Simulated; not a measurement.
**Which functional gives which lattice for GdTiSi?**

Starting cell:

```
CELL_PARAMETERS angstrom
4.05307 0.00000 0.00000
0.00000 4.05307 0.00000
0.00000 0.00000 7.61337
ATOMIC_POSITIONS crystal
Gd 0.50000 0.00000 0.65414
Gd 0.00000 0.50000 0.34526
Ti 0.00000 0.00000 0.00042
Ti 0.50000 0.50000 0.00042
Si 0.50000 0.00000 0.23109
Si 0.00000 0.50000 0.76867
```

Plane waves and PAW, scalar-relativistic (no spin–orbit coupling), 6×6×4 k-mesh. Spin-polarised, started with antiparallel moments of up to 7.9 μB. In the setting of the table the starting cell (space group P4mm) has 4.053 × 4.053 × 7.613 Å. Each functional was followed to zero pressure with shape and atoms relaxed, then fitted over four more volumes within ±4 % of it.

**Question.** What cell, stiffness and gap does each give?

**Answer.** 
```json
{"functional": "PBE + D3(BJ) +U (Gd: 6.0 eV)", "V0 (Å³/atom)": "20.15", "cell": "4.024 × 4.024 × 7.464 Å", "B0 (GPa)": "90", "B′ from the pressures": "4.3", "gap on the mesh": "zero (metallic on this mesh)", "largest moment in an atom's sphere (μB)": "7.11, antiparallel", "cutoff (eV)": "420"}
{"functional": "BLYP + D3(BJ) +U (Gd: 6.0 eV)", "V0 (Å³/atom)": "19.62", "cell": "4.005 × 4.005 × 7.343 Å", "B0 (GPa)": "94", "B′ from the pressures": "3.8", "gap on the mesh": "zero (metallic on this mesh)", "largest moment in an atom's sphere (μB)": "7.10, antiparallel", "cutoff (eV)": "420"}
```

The volumes span 2.7 %, from BLYP + D3(BJ) +U (Gd: 6.0 eV) to PBE + D3(BJ) +U (Gd: 6.0 eV); the larger cell is the softer one (90 against 94 GPa). Pairwise dispersion terms leave out the screening by a metal's electrons, and so tend to pull metals in too far. Of 3 runs of this kind 1 is left out: 1 is in doubt (a loose fit, a gap or moment that comes and goes along the fit, no cell at zero pressure, a state that may not be the lowest or a known fault).

Caveats: filled bands differ between k-points; not tested for a lower state; one pattern of opposed moments was run, and the real order may differ; state of the open shells carried from another run.

Points behind the fit for BLYP + D3(BJ) +U (Gd: 6.0 eV):

```json
{"V (Å³/atom)": "18.848", "E − Emin (meV/atom)": "9.48", "P (GPa)": "4.11"}
{"V (Å³/atom)": "19.241", "E − Emin (meV/atom)": "2.21", "P (GPa)": "1.93"}
{"V (Å³/atom)": "19.634", "E − Emin (meV/atom)": "0.00", "P (GPa)": "-0.04"}
{"V (Å³/atom)": "20.026", "E − Emin (meV/atom)": "2.36", "P (GPa)": "-1.85"}
{"V (Å³/atom)": "20.419", "E − Emin (meV/atom)": "8.89", "P (GPa)": "-3.47"}
```

Cost: 15 of the runs behind this (inputs of 6 atoms) took 7.5 to 45 s of wall time each (median 32 s), on 8 threads of Arm Neoverse V2. Among them: PBE+U single point (2 runs), 7.5 to 19 s each; PBE+U fixed-volume relaxation, 37 s. Launch command: `dft run input.yaml --threads 8 --pin off --max-ram 12288MiB --backend cpu --events-out ev --progress --plain --runs-dir out`. This isn't a like-for-like benchmark. The hosts were shared, and the program was a development build.
